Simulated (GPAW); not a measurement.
Runs of GPAW 26.7.0 on NaI. Symmetry: Fm-3m, No. 225, cubic system. The conventional cell has a = 6.473 Å, b = 6.473 Å, c = 6.473 Å, α = 90.00°, β = 90.00°, γ = 90.00°. I (site symmetry m-3m) is surrounded by 6 Na at 3.24 Å. Na (site symmetry m-3m) has 6 I at 3.24 Å as nearest neighbours. 

| task | level | potentials or basis | spin | cell | k mesh | cutoff (eV) | maxiter | optimizer | fmax | max steps | target pressure | gap on the mesh (eV) | pressure (GPa) | V0 of scaled cells (Å³/atom) | B0 (GPa) |
| --- | --- | --- | --- | --- | --- | --- | --- | --- | --- | --- | --- | --- | --- | --- | --- |
| relaxation of cell and atoms | PBEsol | PAW data sets generated in the run's folder for this functional, pw | off | relaxed to 2 GPa | 7 × 7 × 7 | 800 | 150 | BFGS | 0.02 eV/Å | 60 | 2 GPa | 3.87 | 1.9 | - | - |
| equation of state | WC | PAW data sets generated in the run's folder for this functional, pw | off | as given | 6 × 6 × 6 | 800 | 150 | - | - | - | - | - | - | 33.05 | 17 |
| relaxation of cell and atoms | PBEsol | PAW data sets generated in the run's folder for this functional, pw | off | relaxed to 20 GPa | 7 × 7 × 7 | 800 | 150 | BFGS | 0.02 eV/Å | 60 | 20 GPa | 4.16 | 19.9 | - | - |
| band structure | SCAN | GPAW PAW data sets (gpaw-data 1.2.1), pw | SOC, no magnetisation | as given | 6 × 6 × 6 | 800 | 150 | - | - | - | - | 4.00 | -0.2 | - | - |
| relaxation of cell and atoms | PBEsol | PAW data sets generated in the run's folder for this functional, pw | off | relaxed to 30 GPa | 7 × 7 × 7 | 800 | 150 | BFGS | 0.02 eV/Å | 60 | 30 GPa | 3.73 | 30.0 | - | - |
| equation of state | PBEsol | PAW data sets generated in the run's folder for this functional, pw | off | as given | 6 × 6 × 6 | 800 | 150 | - | - | - | - | - | - | 32.87 | 17 |
| equation of state | PBEsol+D4 | PAW data sets generated in the run's folder for this functional, pw | off | as given | 6 × 6 × 6 | 800 | 150 | - | - | - | - | - | - | 32.02 | 18 |
| single point | LDA | the program's PAW data sets (release 1.2.1) made for this functional, pw | off | as given | 6 × 6 × 6 | 600 | 120 | - | - | - | - | 3.34 | -1.6 | - | - |
| band structure | PBEsol | PAW data sets generated in the run's folder for this functional, pw | SOC, no magnetisation | as given | 6 × 6 × 6 | 800 | 150 | - | - | - | - | 3.13 | -0.5 | - | - |
| relaxation of cell and atoms | PBEsol | PAW data sets generated in the run's folder for this functional, pw | off | relaxed to 10 GPa | 7 × 7 × 7 | 800 | 150 | BFGS | 0.02 eV/Å | 60 | 10 GPa | (b) | 10.0 | - | - |
| equation of state | optPBE-vdW | GPAW PAW data sets (gpaw-data 1.2.1), pw | off | as given | 6 × 6 × 6 | 800 | 150 | - | - | - | - | - | - | (a) | 16 |
| relaxation of cell and atoms | PBEsol | PAW data sets generated in the run's folder for this functional, pw | off | relaxed to 5 GPa | 7 × 7 × 7 | 800 | 150 | BFGS | 0.02 eV/Å | 60 | 5 GPa | 4.21 | 5.0 | - | - |

Alike in all rows: smearing fermi-dirac 0.05 eV.

Q: Estimate the missing entries.

A: (a) 34.84; (b) 4.65.

Caveats: spin-orbit coupling is left out, which moves the levels of the heavy elements (some runs); the real-space grid changes only in steps as the cell moves (some runs); the volume moved by over 15 % at a fixed basis, so the end points are rough (some runs); an odd mesh through Γ misses points on the zone boundary, where band edges often lie (some runs); spin-orbit coupling was added after a scalar SCF, so levels and gaps hold it while energy, forces, pressure and moments don't (some runs); this program's spin-orbit splittings come out too wide for heavy elements (some runs); the PAW data sets were made with another functional, which shifts forces and pressure a little (some runs).

A k mesh can miss the band edges, and rows without SOC leave out spin-orbit coupling on I.

Runs at the PBE level aren't shown here.

Time and hardware: 12 timed runs behind this (inputs of 2 atoms) needed 8.2 to 82 s of wall time each (median 50 s), on one thread of AMD EPYC 9R45 (Zen 5) or Arm Neoverse V2. For example: LDA single point, 8.2 s; PBEsol band structure, 26 s; PBEsol+D4 equation of state, 34 s; WC equation of state, 35 s; PBEsol cell relaxation (5 runs), 59 to 68 s each; SCAN band structure, 82 s. Each time covers all that its run computed. The hosts were shared with other jobs, which can slow a run.
